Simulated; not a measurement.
LiPt2

```
CELL_PARAMETERS angstrom
0.00000 3.80000 3.80000
3.80000 0.00000 3.80000
3.80000 3.80000 0.00000
ATOMIC_POSITIONS crystal
Li 0.50000 0.50000 0.50000
Li 0.75000 0.75000 0.75000
Pt 0.12500 0.12500 0.12500
Pt 0.62500 0.12500 0.12500
Pt 0.12500 0.12500 0.62500
Pt 0.12500 0.62500 0.12500
```

Atoms are numbered in the order listed.

The cell comes from COD entry 4123950, which wasn't checked; take it as a given geometry.

No spin–orbit coupling, which matters for the heavy atoms here.

Levels of theory: DFT, PBE, all-electron LAPW, scalar-relativistic; DFT, PBE, PAW with the program's default frozen-core files, scalar-relativistic.

For LAPW: a Γ-centred 7×7×7 k mesh, Fermi–Dirac smearing of 0.05 eV, basis error target 1 meV/atom, no spin polarisation. PAW takes a cutoff of 420 eV at this cell. The runs share mesh, smearing and spin set-up. Values come from LAPW unless marked.

```
Bader charges (from the PAW run)                                                                                       : Li1 +0.89, Pt3 -0.45 e
Löwdin charges (with 0.52 e of the cell spilling out of the atomic basis, so their sizes and signs hang on that basis) : Li1 0.52, Pt3 -0.13 e
Volume per atom                                                                                                        : 123.4 bohr³
```

Q: Band gap: what does the calculation give?

A: none: bands cross the Fermi level, a metal.

Q: Give the computed value. Density of states at the Fermi level (0.2 eV bin).

A: 2.59 states/eV per cell.

Q: Pressure at this cell: what does the calculation give?

A: -75.0 kbar.

Of two timed runs behind this (inputs of 6 atoms), the shorter took 20 s of wall time and the longer 2.3 min, on 2 threads (processor not recorded). The program was a development build.
